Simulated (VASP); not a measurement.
Runs of VASP 6.6.1 on ScAs. It takes space group Fm-3m (No. 225, cubic). Conventional cell: a = 5.464 Å, b = 5.464 Å, c = 5.464 Å, α = 90.00°, β = 90.00°, γ = 90.00°. Around As (site symmetry m-3m) lie 6 Sc at 2.73 Å. Around Sc (site symmetry m-3m) lie 6 As at 2.73 Å. 

```tsv
task	level	potentials or basis	spin	U	cell	k mesh	cutoff (eV)	smearing	LDAUTYPE	hund's J	atoms held fixed (from 0)	other keys	gap on the mesh (eV)	pressure (GPa)
band structure	r2SCAN+rVV10	VASP PAW PBE potentials, release 64 (As, Sc_sv)	off	-	as given	8 × 8 × 8	520	tetrahedron	-	-	-	ISMEAR = -5; SIGMA = 0.1; LASPH = no	-	0.4
single point	RPBE	VASP PAW PBE potentials, release 64 (As_GW, Sc_sv_GW)	off	-	as given	8 × 8 × 8	550	gaussian 0.1 eV	-	-	-	-	none	3.1
relaxation of the atoms	PBE+U	VASP PAW PBE potentials, release 64 (As, Sc_sv)	off	Sc d U = 6.2 eV, J = 0.5 eV	atoms relaxed from: volume scaled by 1.25	8 × 8 × 8	520	tetrahedron	2	0.5	[0]	-	none	-8.0
density of states	vdW-DF	VASP PAW PBE potentials, release 54 (As, Sc_sv)	SOC, no magnetisation	-	volume scaled by 1.15	6 × 6 × 6	520	gaussian 0.05 eV	-	-	-	-	-	(a)
single point	PBEsol+D3	VASP PAW PBE potentials, release 64 (As_GW, Sc_sv_GW)	SOC, no magnetisation	-	as given	6 × 6 × 6	600	gaussian 0.05 eV	-	-	-	-	-	-4.5
density of states	TPSS+D3	VASP PAW PBE potentials, release 64 (As, Sc_sv)	SOC, no magnetisation	-	as given	6 × 6 × 6	520	tetrahedron	-	-	-	-	-	(b)
```

Q: Fill in the values left out.

A: (a) -5.7; (b) -1.8.

Caveats: the PAW data sets were made with another functional, which shifts forces and pressure a little (some runs); tetrahedron occupations give inexact forces and stress in metals (some runs); pairwise dispersion overbinds metals, which lowers pressure and volume (some runs); the relaxation stopped at its first step, so nothing moved (some runs); U without spin polarisation on a metal has little footing (some runs); the U is typed as a test and isn't derived for this compound (some runs).

A k mesh can miss the band edges, and rows without SOC leave out spin-orbit coupling on As.

A gap of «none» marks a metal or a gap under the smearing width.

Timing: 6 timed runs behind this (inputs of 2 atoms) took 22 s to 6 min of wall time each (median 2.8 min), on one MPI rank of Intel Xeon Platinum 8488C (Sapphire Rapids). Of these: PBE+U relaxation, 22 s; RPBE single point, 40 s; PBEsol+D3 single point with spin-orbit coupling, 2.1 min. Launch command of the longest: `mpirun -np 1 vasp_ncl > vasp.out`. Each time covers all that its run computed. The hosts were shared, so the times are rough.
